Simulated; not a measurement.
How far is PAW off for NbB?

```
CELL_PARAMETERS angstrom
1.64900 -4.36200 0.00000
1.64900 4.36200 0.00000
0.00000 0.00000 3.16600
ATOMIC_POSITIONS crystal
Nb 0.85400 0.14600 0.75000
Nb 0.14600 0.85400 0.25000
B 0.55600 0.44400 0.75000
B 0.44400 0.55600 0.25000
```

Atom numbers follow the list: Nb1, Nb2, B3, B4.

The cell is COD entry 1511254, as deposited and not checked against the literature; nothing was relaxed.

Levels of theory: DFT, PBE, PAW with the program's default frozen-core files, scalar-relativistic; DFT, PBE, all-electron PAW with datasets made for the crystal, scalar-relativistic; DFT, PBE, all-electron LAPW, scalar-relativistic.

For PAW: a Γ-centred 13×13×13 k mesh, Fermi–Dirac smearing of 0.03 eV, cutoff 420 eV, no spin polarisation. The crystal-made all-electron datasets (AE datasets) take a cutoff of 280 eV at this cell. LAPW targets a basis error of 1 meV/atom. The runs share mesh, smearing and spin set-up. Plane-wave (PAW) pressures include the program's estimate of the Pulay term.

Stress and pressure are positive in compression.

Levels count from the Fermi level.

```csv
quantity,PAW,AE datasets,LAPW
pressure (GPa),2.09,2.09,2.09
stress xx (GPa),1.65,1.67,1.67
stress yy (GPa),3.45,3.45,3.44
stress zz (GPa),1.17,1.16,1.16
"force on Nb1, y (eV/Å)",-0.126,-0.124,-0.124
"force on B3, y (eV/Å)",-0.251,-0.250,-0.250
highest filled level at Z (eV),-1.726,-1.728,-1.728
lowest empty level at Z (eV),3.273,3.273,3.273
highest filled level at C0 (eV),-0.572,-0.572,-0.572
lowest empty level at C0 (eV),0.009,0.009,0.009
highest filled level at Γ (eV),-0.881,-0.882,-0.882
lowest empty level at Γ (eV),0.160,0.161,0.161
```

PAW's pressure differs from the LAPW value by about 0.01 GPa or less.

Run times: 3 timed runs behind this (inputs of 4 atoms) took 49 s to 2.4 min of wall time each, on one thread (processor not recorded). The program was a development build.
